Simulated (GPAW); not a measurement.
Set up this calculation in GPAW 26.7.0, as an ASE script.

- Task: band structure
- Functional: PBEsol
- Potentials or basis: PAW data sets generated in the run's folder for this functional
- Cutoff: 600 eV
- Basis: pw
- k mesh: 7 × 7 × 7
- Occupations: fermi-dirac, width 0.05 eV
- Spin: spin-orbit coupling, no magnetisation
- Maxiter: 150
- Band path: GXMGRX,MR
- Band points: 60
- spin axis theta (degrees): 90
- spin axis phi (degrees): 0
- Soc after scf: second variation

AgPt3:

```
Pt Ag
1.0
     3.90000    0.00000    0.00000
     0.00000    3.90000    0.00000
     0.00000    0.00000    3.90000
Pt Ag
3 1
Direct
  0.50000 0.50000 0.00000
  0.50000 0.00000 0.50000
  0.00000 0.50000 0.50000
  0.00000 0.00000 0.00000
```

These files were run (other wordings do the same):

run.py

```python
import numpy as np
from ase import Atoms
from ase.dft.bandgap import bandgap
from ase.io import write
from ase.units import GPa
from gpaw import GPAW, PW, setup_paths
from gpaw.spinorbit import soc_eigenstates

setup_paths.insert(0, '.')

atoms = Atoms(['Pt', 'Pt', 'Pt', 'Ag'],
              cell=[[3.9, 0.0, 0.0],
                    [0.0, 3.9, 0.0],
                    [0.0, 0.0, 3.9]],
              scaled_positions=[[0.5, 0.5, 0.0],
                                [0.5, 0.0, 0.5],
                                [0.0, 0.5, 0.5],
                                [0.0, 0.0, 0.0]],
              pbc=True)

calc = GPAW(mode=PW(600),
            xc='PBEsol',
            kpts={'size': (7, 7, 7), 'gamma': True},
            occupations={'name': 'fermi-dirac', 'width': 0.05},
            nbands=55,
            convergence={'density': 1e-05, 'energy': 1e-05},
            maxiter=150,
            txt='gpaw.txt')
atoms.calc = calc
energy = atoms.get_potential_energy()
forces = atoms.get_forces()
stress = atoms.get_stress()
calc.write('gs.gpw')
write('result.traj', atoms)
print(f'Energy: {energy:.6f} eV')
print('Forces (eV/A):')
print(forces.round(4))
print('Stress (GPa):', (stress / GPa).round(3))
print('Fermi level:', round(calc.get_fermi_level(), 4), 'eV')
print(f'Gap: {bandgap(calc)[0]:.4f} eV, direct: {bandgap(calc, direct=True)[0]:.4f} eV')

path = atoms.cell.bandpath('GXMGRX,MR', npoints=60, eps=1e-4)
bs_calc = calc.fixed_density(kpts=path, symmetry='off', nbands=75,
                             convergence={'bands': 'CBM+6.0', 'eigenstates': 1e-6}, txt='bands.txt')
bs = bs_calc.band_structure()
bs.write('bs.json')
print(f'Gap on the path: {bandgap(bs_calc)[0]:.4f} eV')

soc = soc_eigenstates(bs_calc, theta=90, phi=0)
np.savetxt('soc_bands.dat', soc.eigenvalues(), fmt='%.4f')
mesh = soc_eigenstates('gs.gpw', theta=90, phi=0)
np.savetxt('soc_mesh.dat', mesh.eigenvalues(), fmt='%.4f')
print('Fermi level with spin-orbit coupling:', round(mesh.fermi_level, 4), 'eV')
```

Potentials or basis: PAW data sets generated in the run's folder for this functional, pw.

Run with:

```console
$ gpaw-setup -f PBEsol Ag Pt
$ OMP_NUM_THREADS=1 python run.py
```

Results of the run:

```json
{"Pressure": "7.7 GPa", "Band gap along the path": "none (metal or under the smearing width)"}
```

Caveat: spin-orbit coupling was added after a scalar SCF, so levels and gaps hold it while energy, forces, pressure and moments don't; this program's spin-orbit splittings come out too wide for heavy elements.

Run time: 2.8 min on 1 thread of Arm Neoverse V1, on a shared host, peak memory 0.59 GiB.
